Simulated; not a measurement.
## VPt$_{2}$ under strain

The calculation used DFT PBE, scalar-relativistic, plane waves, PAW. Run with 420 eV cutoff, 14×10×4 k-mesh, Gaussian smearing of 0.10 eV, no spin polarisation.

The relaxed crystal:

```xyz
6
Lattice="2.7421 0.0000 0.0000 0.0000 3.8231 0.0000 0.0000 0.0000 8.4173" Properties=species:S:1:pos:R:3 pbc="T T T"
V     0.0000    0.0000    0.0000
V     1.3710    1.9115    4.2087
Pt    1.3710    1.9115    7.0671
Pt    0.0000    0.0000    5.5589
Pt    0.0000    0.0000    2.8584
Pt    1.3710    1.9115    1.3502
```

Deformation: shear that moves c along a by the strain times its height over the a-b plane, the cell held and the atoms relaxed, all within the symmetry that the strain leaves. Energies are extrapolated to zero smearing. On this cell's mesh the reference holds a stress of up to 0.14 GPa.

Spin–orbit coupling is left out, which can shift energies with elements as heavy as these.

(1) Give the structure at -6.0 %.

Results:

(1)
```xyz
6
Lattice="2.7421 0.0000 0.0000 0.0000 3.8231 0.0000 -0.5050 0.0000 8.4173" Properties=species:S:1:pos:R:3 pbc="T T T"
V     0.0000    0.0000    0.0000
V     1.1185    1.9115    4.2087
Pt    0.9570    1.9115    7.0683
Pt   -0.3435    0.0000    5.5577
Pt   -0.1615    0.0000    2.8596
Pt    1.2800    1.9115    1.3490
```
Space group C2/m (12), 13.7 meV/atom over the relaxed crystal.

Wall-clock times with 6 atoms in the input, where recorded: PBE single point, 20 s; PBE relaxation (6 runs), 45 to 69 s each. They ran on one thread (processor not recorded). The times give a sense of scale, and aren't a controlled comparison. The program was a development build.
